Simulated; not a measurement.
## CeCuSn: single point with PBE

Crystal: CeCuSn.

```
Ce Sn Cu
1.0
     4.58267    0.00000    0.00000
    -2.29134    3.96871    0.00000
     0.00000    0.00000    7.68722
Ce Sn Cu
2 2 2
Direct
  0.00000 0.00000 0.48770
  0.00000 0.00000 0.98770
  0.33333 0.66667 0.72530
  0.66667 0.33333 0.22530
  0.66667 0.33333 0.79465
  0.33333 0.66667 0.29465
```

The cell is a database's computed one.

* Program: an electronic-structure code
* Task: single point
* Functional: PBE
* Potentials or basis: built-in PAW
* Cutoff: 420 eV (not typed: the program's choice for these potentials)
* k mesh: 7 × 7 × 4
* Occupations: fermi-dirac, width 0.05 eV
* Spin: collinear spin, antiferromagnetic start
* Starting moments: [1.0, -1.0, 0.0, 0.0, 0.6, -0.6] μB

```yaml
Pressure: 0.9 GPa
Band_gap_on_the_k_mesh: none (metal or under the smearing width)
Net_moment: 0.00 μB per cell
Absolute_moment: 1.79 μB per cell
Site_moments: Ce +0.79, -0.79; Sn -0.00, +0.00; Cu -0.00, +0.00 μB
```

Stress tensor (GPa, compression positive):
```
1.23 0.00 0.00
0.00 1.23 0.00
0.00 0.00 0.23
```

Levels at points of the mesh, in eV from the Fermi level:
Spin up:
| k point | band 41 | band 42 | band 43 | band 44 | band 45 | band 46 | band 47 | band 48 | band 49 | band 50 |
| --- | --- | --- | --- | --- | --- | --- | --- | --- | --- | --- |
| (0.00, 0.00, 0.00) | -1.20 | -0.34 | -0.34 | -0.23 | -0.23 | 0.01 | 0.35 | 0.35 | 0.38 | 0.49 |
| (0.00, 0.00, -0.50) | -0.72 | -0.72 | -0.70 | -0.70 | -0.24 | 0.03 | 0.30 | 0.30 | 0.40 | 0.47 |
Spin down:
```
            k point  band 43  band 44  band 45  band 46  band 47  band 48
 (0.00, 0.00, 0.00)    -0.34    -0.23    -0.23     0.01     0.35     0.35
(0.00, 0.00, -0.50)    -0.70    -0.70    -0.24     0.03     0.30     0.30
```

Wall time 2.3 min on 2 threads of Arm Neoverse V1, with other jobs on the host, peak memory 0.86 GiB.

Caveat: the magnetic or orbital state may not be the lowest; spin-orbit coupling is left out, which moves the levels of the heavy elements; without U or exact exchange the f levels are misplaced, which can close gaps and shift moments and volumes. The state reached can hang on the start; a lower one may exist.
